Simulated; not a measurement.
## Zr3Si2: a faulty run and its cure

The input below was meant for crystalline Zr3Si2, with PBE, plane waves and PAW.

```yaml
crystal:
  lattice:
    - [7.10277134, 0.0, 0.0]
    - [0.0, 7.10277134, 0.0]
    - [0.0, 0.0, 3.71373656]
  atoms:
    - { symbol: Zr, position: [0.17407467, 0.67407467, 0.5] }
    - { symbol: Zr, position: [0.82592533, 0.32592533, 0.5] }
    - { symbol: Zr, position: [0.32592533, 0.17407467, 0.5] }
    - { symbol: Zr, position: [0.67407467, 0.82592533, 0.5] }
    - { symbol: Zr, position: [0.0, 0.0, 0.0] }
    - { symbol: Zr, position: [0.5, 0.5, 0.0] }
    - { symbol: Si, position: [0.62185435, 0.12185435, 0.0] }
    - { symbol: Si, position: [0.37814565, 0.87814565, 0.0] }
    - { symbol: Si, position: [0.87814565, 0.62185435, 0.0] }
    - { symbol: Si, position: [0.12185435, 0.37814565, 0.0] }
basis:
  ecutwfc: 420
kpoints:
  mp_grid: { grid: [1, 1, 1] }
hamiltonian:
  xc: pbe
scf:
  occupations: { method: gaussian, width: 0.1 }
output:
  forces: true
  stress: true
  eigenvalues: true
```

Command:

```bash
dft run input.yaml --threads 2 --pin off --max-ram 5120MiB --backend cpu --events-out ev --progress --plain --runs-dir out
```

The program printed (HF is the Harris–Foulkes energy, dr2 the density residual in eV):

```text
Pseudopotential: Zr, paw, valence charge 12, recommended cutoff 420 eV (normal)
Pseudopotential: Si, paw, valence charge 4, recommended cutoff 420 eV (normal)
Crystal: 10 atoms, lattice volume = 187.356 Å³
Basis set: ecut = 420 eV, 3673 PW (Γ), exchange–correlation on 96×96×50 points (8 copies of the dense FFT grid, shifted against one another)
Bands: 54, of which v1, the nominal top of the filled ones, is band 44 counted from 1 (43 counted from 0)
Symmetry: 16 space group operations
Space group: P4/mbm (ITA 127), of the structure as read, at distance tolerance 5.7e-5 Å
k-points: 1
Initial density: superposition of atomic densities, corrected by the library's trained network
SCF iter   1: HF=-27653.173795 eV  Δρ=3.43e-2  dr2=2.29e0
SCF iter   2: HF=-27652.852851 eV  Δρ=2.06e-2  dr2=7.81e-1
SCF iter   3: HF=-27652.688844 eV  Δρ=2.96e-3  dr2=2.15e-2
SCF iter   4: HF=-27652.685672 eV  Δρ=1.01e-3  dr2=1.35e-3
automatic band count: iteration 4 solves 51 bands in place of 54: the levels show a gap, and the empty bands left out lie too high to hold charge; the band table lists the bands solved (type scf.n_extra_bands for more)
SCF iter   5: HF=-27652.685649 eV  Δρ=9.95e-5  dr2=1.46e-5
SCF iter   6: HF=-27652.685749 eV  Δρ=2.32e-5  dr2=9.37e-7
SCF iter   7: F=-27652.685749 eV  HF=-27652.685749 eV  Δρ=4.34e-6  dr2=3.81e-8
SCF 1 converged in 7 iterations: F = -27652.685749 eV  dr2 = 3.81e-8
SCF converged after 7 iterations
Free energy (F): -27652.685749 eV
E sigma→0 (E₀):  -27652.685619 eV
Entropy (-TS):   -0.000261 eV (-0.026 meV/atom)
Fermi energy:    13.678752 eV
--- Forces (eV/Å), atoms counted from 1 ---
  atom   1  Zr    -0.94024475    -0.94024475     0.00000000
  atom   2  Zr     0.94024475     0.94024475     0.00000000
  atom   3  Zr     0.94024475    -0.94024475     0.00000000
  atom   4  Zr    -0.94024475     0.94024475     0.00000000
  atom   5  Zr     0.00000000     0.00000000     0.00000000
  atom   6  Zr     0.00000000    -0.00000000     0.00000000
  atom   7  Si    -1.67040464    -1.67040464     0.00000000
  atom   8  Si     1.67040464     1.67040464     0.00000000
  atom   9  Si     1.67040464    -1.67040464     0.00000000
  atom  10  Si    -1.67040464     1.67040464     0.00000000
--- Stress (GPa, compression-positive) ---
      -10.559306       0.000000       0.000000
        0.000000     -10.559306       0.000000
        0.000000       0.000000      14.008087
  P = ⅓ Tr σ = -2.3702 GPa (-23.702 kbar)
```

Task: The run converged, but its numbers aren't those of the intended crystal and state. Why?

Result: The fault is one k-point for a metal. One point can't sample a Fermi surface. The cure is a converged mesh.

Fix:

```diff
 kpoints:
-  mp_grid: { grid: [1, 1, 1] }
+  mp_grid: { grid: [6, 6, 10] }
```

Result of the mended run: a pressure of 0.12 GPa, a largest force of 0.079 eV/Å. The faulty run's energy lay 253 meV per atom higher.

The mended run took 69 s on 2 threads of AMD EPYC (Zen 3) (shared host), peak memory 0.76 GiB.